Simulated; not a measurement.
**How much do the gradients of H₉BrO₄ depend on the method?**

Cell: a Materials Project structure (computed, not necessarily an observed phase), taken as it stands.

```cif
data_structure
_symmetry_space_group_name_H-M 'P 1'
_symmetry_Int_Tables_number 1
_cell_length_a 7.1714
_cell_length_b 7.5360
_cell_length_c 11.5662
_cell_angle_alpha 91.580
_cell_angle_beta 93.379
_cell_angle_gamma 110.200
_cell_volume 584.84
loop_
_atom_site_label
_atom_site_type_symbol
_atom_site_fract_x
_atom_site_fract_y
_atom_site_fract_z
_atom_site_occupancy
H1 H 0.33376 0.95828 0.82784 1
H2 H 0.35450 0.99256 0.69199 1
H3 H 0.66830 0.02355 0.14577 1
H4 H 0.83665 0.01227 0.23459 1
H5 H 0.97329 0.14465 0.82083 1
H6 H 0.79640 0.93312 0.74933 1
H7 H 0.06400 0.02193 0.74408 1
H8 H 0.99731 0.84527 0.31231 1
H9 H 0.13486 0.00122 0.23708 1
H10 H 0.59692 0.81337 0.83569 1
H11 H 0.65951 0.67922 0.74703 1
H12 H 0.46543 0.17738 0.20772 1
H13 H 0.43362 0.18448 0.34036 1
H14 H 0.63073 0.37289 0.67726 1
H15 H 0.82860 0.48963 0.75448 1
H16 H 0.14534 0.48537 0.25670 1
H17 H 0.33472 0.39630 0.25812 1
H18 H 0.36616 0.59240 0.33904 1
H19 H 0.12400 0.54088 0.83980 1
H20 H 0.13516 0.70775 0.75557 1
H21 H 0.85351 0.29199 0.24497 1
H22 H 0.90261 0.48044 0.33449 1
H23 H 0.33365 0.54145 0.55582 1
H24 H 0.18457 0.49340 0.66859 1
H25 H 0.65808 0.64379 0.10613 1
H26 H 0.79901 0.52483 0.15812 1
H27 H 0.61094 0.69259 0.46877 1
H28 H 0.47597 0.82066 0.47500 1
H29 H 0.57133 0.36723 0.86019 1
H30 H 0.60292 0.41009 0.00682 1
H31 H 0.37026 0.31033 0.94253 1
H32 H 0.86906 0.16972 0.49195 1
H33 H 0.01224 0.05195 0.48844 1
H34 H 0.14575 0.32474 0.55392 1
H35 H 0.00154 0.93604 0.97288 1
H36 H 0.92086 0.72473 0.99999 1
Br37 Br 0.92473 0.71016 0.48654 1
Br38 Br 0.08605 0.29461 0.98193 1
Br39 Br 0.53627 0.13355 0.52299 1
Br40 Br 0.47381 0.83778 0.99509 1
O41 O 0.25851 0.95091 0.75200 1
O42 O 0.73530 0.07697 0.22316 1
O43 O 0.94783 0.06845 0.74440 1
O44 O 0.00150 0.90258 0.23626 1
O45 O 0.63786 0.80342 0.75368 1
O46 O 0.37911 0.20522 0.26260 1
O47 O 0.68012 0.45559 0.74891 1
O48 O 0.30248 0.51872 0.26217 1
O49 O 0.08607 0.56638 0.76006 1
O50 O 0.92813 0.43678 0.25729 1
O51 O 0.25331 0.43921 0.60635 1
O52 O 0.71414 0.54453 0.09114 1
O53 O 0.46816 0.68675 0.46120 1
O54 O 0.51437 0.31600 0.93678 1
O55 O 0.00853 0.18114 0.47989 1
O56 O 0.96906 0.80881 0.93701 1
```

Atoms are numbered from 1 in the order listed; like atoms form one site, named after its first atom.

First run. All values are calculated (DFT, PBE, plane waves and PAW, scalar-relativistic, 420 eV cutoff, Γ-centred 3×3×2 k-points, Fermi–Dirac smearing 0.02 eV), not measured.

| site | atom | V_zz (10²¹ V/m²) | η |
| --- | --- | --- | --- |
| H6 | 6 | -0.35 | 0.89 |
| H16 | 16 | 1.33 | 0.29 |
| H34 | 34 | 1.10 | 0.22 |
| H35 | 35 | 3.91 | 0.13 |
| Br37 | 37 | -3.23 | 0.52 |
| Br38 | 38 | -4.24 | 0.56 |
| Br39 | 39 | 3.84 | 0.94 |
| Br40 | 40 | 10.75 | 0.65 |
| O44 | 44 | -13.37 | 0.84 |
| O46 | 46 | -13.51 | 0.81 |
| O48 | 48 | -12.70 | 0.13 |
| O49 | 49 | -11.10 | 0.94 |
| O52 | 52 | -13.99 | 0.75 |
| O56 | 56 | -15.74 | 0.74 |

Second run. The same atoms and settings, except that the functional is r2SCAN and the cutoff is 500 eV.

Problem. What does the second run give?

Solution. 

```tsv
site	atom	V_zz	η	change of V_zz
H6	6	-0.28	0.39	+0.07
H16	16	1.21	0.32	-0.12
H34	34	0.99	0.25	-0.11
H35	35	3.83	0.14	-0.08
Br37	37	-3.05	0.51	+0.18
Br38	38	-4.69	0.57	-0.45
Br39	39	3.21	0.93	-0.63
Br40	40	9.80	0.66	-0.95
O44	44	-13.80	0.83	-0.43
O46	46	-13.96	0.80	-0.45
O48	48	-12.95	0.13	-0.25
O49	49	-11.53	0.92	-0.43
O52	52	-14.41	0.75	-0.42
O56	56	-16.21	0.73	-0.47
```

The largest change of V_zz is on Br40, from 10.75 to 9.80. In per cent, |V_zz| changes by -10 to -2 on H, -16 to +11 on Br, +2 to +4 on O (all sites that start above 0.5). Where |V_zz| stays above 0.1, η moves most on H6, from 0.89 to 0.39. The table leaves out 42 of the 56 sites, with |V_zz| up to 14.37; their tensors move by 0.42 at most along any direction. The statements above cover all sites.

The lattice is static: at room temperature water may turn and average the couplings of its hydrogen.
For the second run: The largest force is 0.7 eV/Å, so the atoms aren't at the calculated equilibrium and relaxing them would move these values.

Time and hardware: of two timed runs behind this (inputs of 56 atoms), the shorter took 2.7 min of wall time and the longer 6.2 min, on one thread of Arm Neoverse V1. Launch command: `dft run input.yaml --threads 1 --pin off --max-ram 2560MiB --backend cpu --events-out ev --progress --plain --runs-dir out`. The hosts were shared, so the times are rough. The program was a development build.
